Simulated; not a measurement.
# Response of MgF₂ to small distortions

```
Mg F
1.0
     4.62130    0.00000    0.00000
     0.00000    4.62130    0.00000
     0.00000    0.00000    3.01590
Mg F
2 4
Direct
  0.00000 0.00000 0.00000
  0.50000 0.50000 0.50000
  0.30280 0.30280 0.00000
  0.19720 0.80280 0.50000
  0.69720 0.69720 0.00000
  0.80280 0.19720 0.50000
```

Atom numbers follow the list: Mg1, Mg2, F3, F4, F5, F6.

The geometry is COD entry 9007534, unchecked; take it as a test cell.

The calculation used DFT, LDA, all-electron LAPW, scalar-relativistic.

Settings: a Γ-centred 5×5×7 k mesh, Fermi–Dirac smearing of 0.02 eV, basis error target 1 meV/atom, no spin polarisation.

The unchanged cell is at -2.96 GPa.

Semilocal functionals give too small gaps.

x, y and z are the Cartesian axes of the cell as listed; fractional coordinates follow a strain, and an engineering shear is twice the off-diagonal strain component.

Problem. With this change (equal xy, yz and zx engineering shear strains of -2 %), what becomes of the energy and stress and forces and gap?

Solution. Energy change +3 meV/atom; stress change (xx, yy, zz, yz, xz, xy) 0.14, 0.14, 0.15, 1.34, 1.34, 1.99 GPa, compression positive; change of the force on F3 (-0.002, -0.002, -0.119) eV/Å; gap on the k mesh 6.88 → 6.87 eV.

With equal xy, yz and zx engineering shear strains of +1 %: energy change under 1 meV/atom; stress change (xx, yy, zz, yz, xz, xy) 0.03, 0.03, 0.03, -0.63, -0.63, -0.96 GPa, compression positive; change of the force on F3 (-0.005, -0.005, 0.053) eV/Å; gap on the k mesh 6.88 → 6.88 eV.

Problem. With this change (equal xy, yz and zx engineering shear strains of +3 %), what becomes of the energy and stress and forces and gap?

Solution. Energy change +6 meV/atom; stress change (xx, yy, zz, yz, xz, xy) 0.31, 0.31, 0.30, -1.85, -1.85, -2.81 GPa, compression positive; change of the force on F3 (-0.024, -0.024, 0.149) eV/Å; gap on the k mesh 6.88 → 6.87 eV.

Problem. With this change (equal xy, yz and zx engineering shear strains of -3 %), what becomes of the energy and stress and forces and gap?

Solution. Energy change +7 meV/atom; stress change (xx, yy, zz, yz, xz, xy) 0.31, 0.31, 0.34, 2.04, 2.04, 3.02 GPa, compression positive; change of the force on F3 (-0.009, -0.009, -0.188) eV/Å; gap on the k mesh 6.88 → 6.87 eV.

With equal xy, yz and zx engineering shear strains of -1 %: energy change under 1 meV/atom; stress change (xx, yy, zz, yz, xz, xy) 0.03, 0.03, 0.04, 0.66, 0.66, 0.98 GPa, compression positive; change of the force on F3 (0.001, 0.001, -0.057) eV/Å; gap on the k mesh 6.88 → 6.88 eV.

Problem. With this change (equal xy, yz and zx engineering shear strains of +2 %), what becomes of the energy and stress and forces and gap?

Solution. Energy change +3 meV/atom; stress change (xx, yy, zz, yz, xz, xy) 0.14, 0.14, 0.14, -1.25, -1.25, -1.89 GPa, compression positive; change of the force on F3 (-0.013, -0.013, 0.102) eV/Å; gap on the k mesh 6.88 → 6.87 eV.

Timing: 7 timed runs behind this (inputs of 6 atoms) needed 19 to 32 s of wall time each (median 29 s), on 2 threads of various Arm Neoverse and Intel Xeon processors. Launch command: `dft run input.yaml --threads 2 --pin off --max-ram 8192MiB --backend cpu --events-out ev --progress --plain --runs-dir out`. The hosts were shared with other jobs. The program was a development build.
